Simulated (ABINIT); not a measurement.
The system is SnS.

```
CELL_PARAMETERS angstrom
11.20000 0.00000 0.00000
0.00000 3.98700 0.00000
0.00000 0.00000 4.33400
ATOMIC_POSITIONS crystal
Sn 0.88060 0.75000 0.88020
Sn 0.61940 0.25000 0.38020
Sn 0.38060 0.75000 0.61980
Sn 0.11940 0.25000 0.11980
S 0.14920 0.75000 0.52070
S 0.35080 0.25000 0.02070
S 0.64920 0.75000 0.97930
S 0.85080 0.25000 0.47930
```

- Program: ABINIT 10.8.3 (patched build)
- Task: relaxation of cell and atoms
- Functional: LDA
- Potentials or basis: JTH PAW LDA v2.0
- Cutoff: 599 eV
- k mesh: 2 × 4 × 3
- Occupations: fermi-dirac, width 0.05 eV
- Spin: no spin polarisation

At the start: pressure -2.4 GPa; volume 24.19 Å³/atom.

Where does the relaxation end?

Over 22 steps the energy falls by 14.8 meV/atom and the volume is 22.60 Å³/atom (-6.6 %); space group Pnma (No. 62, to 0.05 Å).

The path:
| step | energy change (eV) | largest force (eV/Å) | pressure (GPa) | volume (Å³) |
| --- | --- | --- | --- | --- |
| 1 | 0.0000 | 0.1255 | -2.41 | 193.53 |
| 2 | -0.0214 | 0.1280 | -2.00 | 192.11 |
| 3 | -0.0758 | 0.2587 | 0.18 | 181.60 |
| 4 | -0.0990 | 0.1237 | 0.26 | 182.23 |
| 5 | -0.1035 | 0.0856 | 0.02 | 182.48 |
| 6 | -0.1102 | 0.0188 | -0.10 | 181.69 |
| 7 | -0.1123 | 0.0146 | -0.02 | 181.23 |
| 8 | -0.1154 | 0.0383 | -0.05 | 180.64 |
| 9 | -0.1145 | 0.0655 | 0.08 | 181.17 |
| 10 | -0.1160 | 0.0219 | -0.04 | 180.85 |
| 11 | -0.1161 | 0.0165 | -0.03 | 180.90 |
| 12 | -0.1164 | 0.0137 | -0.01 | 181.05 |
| 13 | -0.1164 | 0.0143 | 0.01 | 181.01 |
| 14 | -0.1165 | 0.0138 | 0.02 | 180.97 |
| 15 | -0.1168 | 0.0191 | 0.06 | 180.74 |
| 16 | -0.1171 | 0.0262 | 0.04 | 180.70 |
| 17 | -0.1175 | 0.0165 | 0.14 | 180.25 |
| 18 | -0.1176 | 0.0346 | -0.07 | 180.69 |
| 19 | -0.1181 | 0.0076 | 0.04 | 180.67 |
| 20 | -0.1181 | 0.0038 | 0.01 | 180.77 |
| 21 | -0.1181 | 0.0074 | -0.01 | 180.80 |
| 22 | -0.1181 | 0.0023 | 0.00 | 180.80 |

Final structure:
```
CELL_PARAMETERS angstrom
11.06726 0.00000 0.00000
0.00000 3.94723 0.00000
0.00000 0.00000 4.13873
ATOMIC_POSITIONS crystal
Sn 0.88014 0.75000 0.89728
Sn 0.61986 0.25000 0.39728
Sn 0.38014 0.75000 0.60272
Sn 0.11986 0.25000 0.10272
S 0.14384 0.75000 0.52751
S 0.35616 0.25000 0.02751
S 0.64384 0.75000 0.97249
S 0.85616 0.25000 0.47249
```

Caveat: the k mesh is coarse (spacing up to 0.48 Å⁻¹), so the values aren't converged.

Cost: the LDA cell relaxation behind this (8 atoms in its input) took 17 min on 4 MPI ranks of Intel Xeon Platinum 8488C (Sapphire Rapids). Launch command: `mpirun --bind-to none -np 4 abinit run.abi > log 2>&1`. The host was shared with other jobs, which can slow a run.
